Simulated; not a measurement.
## SrTe under changes of volume

One of the cells (34.157 Å³/atom); the others are scaled copies at fixed shape and fractional positions:

```xyz
2
Lattice="4.0879 0.0000 0.0000 0.0000 4.0879 0.0000 0.0000 0.0000 4.0879" Properties=species:S:1:pos:R:3 pbc="T T T"
Te    2.0440    2.0440    2.0440
Sr    0.0000    0.0000    0.0000
```

The cell comes from a database or a generator and needn't be the stable form of this composition.

* Program: an electronic-structure code
* Functional: PBE
* Potentials or basis: built-in PAW
* Cutoff: 420 eV (not typed: the program's choice for these potentials)
* k mesh: 7 × 7 × 7
* Occupations: fermi-dirac, width 0.05 eV
* Spin: no spin polarisation

```tsv
volume (Å³/atom)	energy over the lowest point (meV/atom)	pressure (GPa)	gap on the mesh (eV)
32.107	14.28	2.4	0.81
32.790	5.93	1.5	0.83
33.474	1.30	0.7	0.86
34.157	0.00	-0.1	0.88
34.840	1.72	-0.7	0.90
35.523	?	?	?
36.206	13.01	-1.9	0.94
```

What does the run at 35.523 Å³/atom give?

Energy over the lowest point 6.14 meV/atom; pressure -1.3 GPa; gap on the mesh 0.92 eV.

Worked out: A Birch-Murnaghan fit of order 3 (a polynomial in V^(-2/3)) to the other rows has its minimum at 34.10 Å³/atom with B0 = V·E''(V) = 36 GPa and B' = 4.2. It gives 6.14 meV/atom at 35.523 Å³/atom, against the run's 6.14, and -dE/dV = -1.3 GPa, against -1.3. A straight line through the other rows of the gap, of slope 1.09 eV per unit of ln V (its deformation potential), gives 0.92 eV, against the run's 0.92.

Energies are extrapolated to zero smearing.

Caveats: odd divisions of the mesh miss points on the zone boundary, where band edges often lie, so the gap on the mesh can be too wide; spin-orbit coupling is left out, which moves the levels of the heavy elements.

A mesh can miss the band edges.

Time and hardware: 7 timed runs behind this (PBE single point; inputs of 2 atoms) took 0.8 to 0.84 s of wall time each (median 0.83 s), on 2 threads of Arm Neoverse V2. Launch command: `dft run input.yaml --threads 2 --pin off --max-ram 5120MiB --backend cpu --events-out ev --progress --plain --runs-dir out`. The hosts were shared, and the program was a development build.
